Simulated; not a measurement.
The system is MnPt3.

```
CELL_PARAMETERS angstrom
3.90000 0.00000 0.00000
0.00000 3.90000 0.00000
0.00000 0.00000 3.90000
ATOMIC_POSITIONS crystal
Pt 0.50000 0.50000 0.00000
Pt 0.50000 0.00000 0.50000
Pt 0.00000 0.50000 0.50000
Mn 0.00000 0.00000 0.00000
```

Alike in all runs: program unnamed; functional PBE; potentials or basis built-in PAW; cutoff 420 eV (not typed: the program's choice for these potentials); k mesh 7 × 7 × 7; occupations fermi-dirac, width 0.05 eV.

The same cell was started in several ways:

```csv
start,free energy over the lowest (meV/atom),net moment (μB),site or absolute moments (μB),gap
no spin polarisation,370.6,-,-,none (metal or under the smearing width)
"collinear spin, random start of up to 4.24 μB",0.0,4.23,Pt +0.16; Mn +3.76,none (metal or under the smearing width)
"collinear spin, ferromagnetic start of up to 5.5 μB",0.0,4.23,Pt +0.16; Mn +3.76,none (metal or under the smearing width)
"collinear spin, ferromagnetic start of up to 4 μB",0.0,4.23,Pt +0.16; Mn +3.76,none (metal or under the smearing width)
```

Allowing spin polarisation gains 371 meV/atom. A still lower state may exist.

Cost: 4 timed runs behind this (PBE single point; inputs of 4 atoms) needed 2.1 to 5.1 s of wall time each, on 2 threads of Arm Neoverse V1. Launch command: `dft run input.yaml --threads 2 --pin off --max-ram 5632MiB --backend cpu --events-out ev --progress --plain --runs-dir out`. The hosts were shared, so the times are rough. The program was a development build.
